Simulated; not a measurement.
LiH: the effect of functional

Crystal: LiH.

```
Li H
1.0
     0.00000    2.05024    2.05024
     2.05024    0.00000    2.05024
     2.05024    2.05024    0.00000
Li H
1 1
Direct
  0.00000 0.00000 0.00000
  0.50000 0.50000 0.50000
```

The cell isn't the ideal one: volume scaled by 1.02.

Alike in all runs:

| Quantity | Value |
| --- | --- |
| Program | unnamed code |
| Task | single point |
| Potentials or basis | all-electron LAPW, scalar-relativistic |
| Basis error allowed | 0.001 eV/atom |
| k mesh | 11 × 11 × 11 |
| Occupations | fermi-dirac, width 0.05 eV |
| Spin | no spin polarisation |

Question: One run gave: gap on the mesh 3.86 eV; pressure -2.3 GPa. Which functional did it use?
A. PBEsol
B. r2SCAN
C. LDA

Answer: B.

```csv
functional,cutoff,gap on the mesh (eV),pressure (GPa)
LDA,172 eV (chosen from the basis error),2.86,-4.6
PBEsol,172 eV (chosen from the basis error),2.99,-2.9
r2SCAN,173 eV (chosen from the basis error),3.86,-2.3
```

Caveats: an odd mesh through Γ misses points on the zone boundary, where band edges often lie.

Wall times with 2 atoms in the input: LDA single point, 1.5 s; PBEsol single point, 1.6 s; r2SCAN single point, 2.2 s. They ran on one thread of Arm Neoverse V1. Each time covers all that its run computed. The hosts were shared, and the program was a development build.
